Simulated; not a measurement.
Starting structure of a cell relaxation (symmetry kept):

```yaml
crystal:
  lattice:
    - [3.74467, -1.83106, 0.00000]
    - [3.74467, 1.83106, 0.00000]
    - [-0.72685, 0.00000, 6.46595]
  atoms:
    - { symbol: Cr, position: [0.00000, 0.00000, 0.00000] }
    - { symbol: Br, position: [0.64577, 0.64577, 0.23323] }
    - { symbol: Br, position: [0.35423, 0.35423, 0.76677] }
```

Theory: DFT r2SCAN, scalar-relativistic, plane waves, PAW.

Cutoff 500 eV; k points 8×8×4 on the computed 3-atom cell (Γ-centred); Gaussian smearing, width 0.02 eV; collinear spin from starting moments 3.93 0 0 μB.

Task: What does it relax to?

Result: The volume falls by 0.96 Å³/atom to 28.59 Å³/atom, and the energy falls by 2.8 meV/atom. The cell ends with a moment of 4.00 μB (only this magnetic start was tried). Final structure:
```cif
data_structure
_symmetry_space_group_name_H-M 'P 1'
_symmetry_Int_Tables_number 1
_cell_length_a 4.0668
_cell_length_b 4.0668
_cell_length_c 6.4935
_cell_angle_alpha 95.019
_cell_angle_beta 95.019
_cell_angle_gamma 53.380
_cell_volume 85.78
loop_
_atom_site_label
_atom_site_type_symbol
_atom_site_fract_x
_atom_site_fract_y
_atom_site_fract_z
_atom_site_occupancy
Cr1 Cr 0.00000 0.00000 0.00000 1
Br1 Br 0.64880 0.64880 0.23207 1
Br2 Br 0.35120 0.35120 0.76793 1
```

The state reached may not be the lowest one. The cell holds one magnetic atom, so it can only be ferromagnetic; an antiferromagnetic order may lie lower. The cell holds layers, and r2SCAN describes their binding at middle range but leaves out its long-range dispersion part.

Cost: 1 run of about 3.6 core-minutes, on Arm Neoverse V2 (shared hosts).